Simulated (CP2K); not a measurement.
TaC:

```xyz
2
Lattice="3.1438 0.0000 0.0000 1.5719 2.7226 0.0000 1.5719 0.9075 2.5669" Properties=species:S:1:pos:R:3 pbc="T T T"
Ta    0.0000    0.0000    0.0000
C     3.1438    1.8151    1.2834
```

Base run:

| Item | Value |
| --- | --- |
| Program | CP2K 2026.2 |
| Functional | PBE |
| Potentials or basis | POTENTIAL_UZH Ta GTH-PBE-q13, C GTH-PBE-q4; DZVP-MOLOPT-PBE-GTH basis |
| Density cutoff | 6123 eV |
| k mesh | 10 × 10 × 10 |
| Occupations | fermi-dirac, width 0.05 eV |
| Spin | no spin polarisation |

Its results: band gap on the k mesh none (metal or under the smearing width); pressure 3.2 GPa.

Task: After a change of settings the same cell gave: band gap on the k mesh none (metal or under the smearing width); pressure 4.3 GPa. Which change was it?
A. potentials or basis from POTENTIAL_UZH Ta GTH-PBE-q13, C GTH-PBE-q4; DZVP-MOLOPT-PBE-GTH basis to POTENTIAL_UZH Ta GTH-PBE-q13, C GTH-PBE-q4; TZVP-MOLOPT-PBE-GTH basis; basis sets from Ta DZVP-MOLOPT-PBE-GTH-q13, C DZVP-MOLOPT-PBE-GTH-q4 to Ta TZVP-MOLOPT-PBE-GTH-q13, C TZVP-MOLOPT-PBE-GTH-q4
B. potentials or basis from POTENTIAL_UZH Ta GTH-PBE-q13, C GTH-PBE-q4; DZVP-MOLOPT-PBE-GTH basis to POTENTIAL_UZH Ta GTH-PBE-q13, C GTH-PBE-q4; ccGRB-D basis; basis sets from Ta DZVP-MOLOPT-PBE-GTH-q13, C DZVP-MOLOPT-PBE-GTH-q4 to Ta ccGRB-D-q13, C ccGRB-D-q4
C. potentials or basis from POTENTIAL_UZH Ta GTH-PBE-q13, C GTH-PBE-q4; DZVP-MOLOPT-PBE-GTH basis to POTENTIAL_UZH Ta GTH-PBE-q13, C GTH-PBE-q4; TZV2P-MOLOPT-PBE-GTH basis; basis sets from Ta DZVP-MOLOPT-PBE-GTH-q13, C DZVP-MOLOPT-PBE-GTH-q4 to Ta TZV2P-MOLOPT-PBE-GTH-q13, C TZV2P-MOLOPT-PBE-GTH-q4

Result: B.

Caveats: the basis of atomic orbitals isn't converged, which shifts pressures, moduli and gaps.

Cost: 4 timed runs behind this (inputs of 2 atoms) took 31 s to 2 min of wall time each, on one thread of Arm Neoverse V2. Launch command: `OMP_NUM_THREADS=1 cp2k.psmp -i tac_charges.inp -o tac_charges.out`. The hosts were shared with other jobs.
